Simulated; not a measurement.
Co:

```
CELL_PARAMETERS angstrom
2.47056 0.00000 0.00000
-1.23528 2.13957 0.00000
0.00000 0.00000 8.08823
ATOMIC_POSITIONS crystal
Co 0.66667 0.33333 0.75000
Co 0.00000 0.00000 0.50000
Co 0.33333 0.66667 0.25000
Co 0.00000 0.00000 0.00000
```

Base run:

| Quantity | Value |
| --- | --- |
| Program | unnamed code |
| Functional | PBE |
| Potentials or basis | built-in PAW |
| Cutoff | 420 eV (not typed: the program's choice for these potentials) |
| k mesh | 10 × 10 × 3 |
| Occupations | fermi-dirac, width 0.05 eV |
| Spin | collinear spin, ferromagnetic start |
| Starting moments | [1.0, 1.0, 1.0, 1.0] μB |
| Fixed moment | 4 μB |

Its results: pressure -3.1 GPa; site moments Co +0.81, +1.31 μB.

Task: After a change of settings the same cell gave: pressure 50.2 GPa; site moments Co +2.80, +2.78 μB. Which change was it?
A. fixed moment from 4 μB to 2 μB; moments at the start from [1.0, 1.0, 1.0, 1.0] to [0.5, 0.5, 0.5, 0.5]
B. fixed moment from 4 μB to 12 μB; moments at the start from [1.0, 1.0, 1.0, 1.0] to [3.0, 3.0, 3.0, 3.0]
C. fixed moment from 4 μB to 8 μB; moments at the start from [1.0, 1.0, 1.0, 1.0] to [2.0, 2.0, 2.0, 2.0]
D. fixed moment from 4 μB to 6 μB; moments at the start from [1.0, 1.0, 1.0, 1.0] to [1.5, 1.5, 1.5, 1.5]

Result: B.

Caveats: the total moment is fixed, so each spin has its own Fermi level; the thresholds are loose for stress; the pressure on the cell as given is tens of GPa (some runs).

Time and hardware: 7 timed runs behind this (PBE single point; inputs of 4 atoms) took 4.7 to 51 s of wall time each (median 5.3 s), on 2 threads of Arm Neoverse V1. Launch command: `dft run input.yaml --threads 2 --pin off --max-ram 5632MiB --backend cpu --events-out ev --progress --plain --runs-dir out`. The hosts were shared with other jobs. The program was a development build.
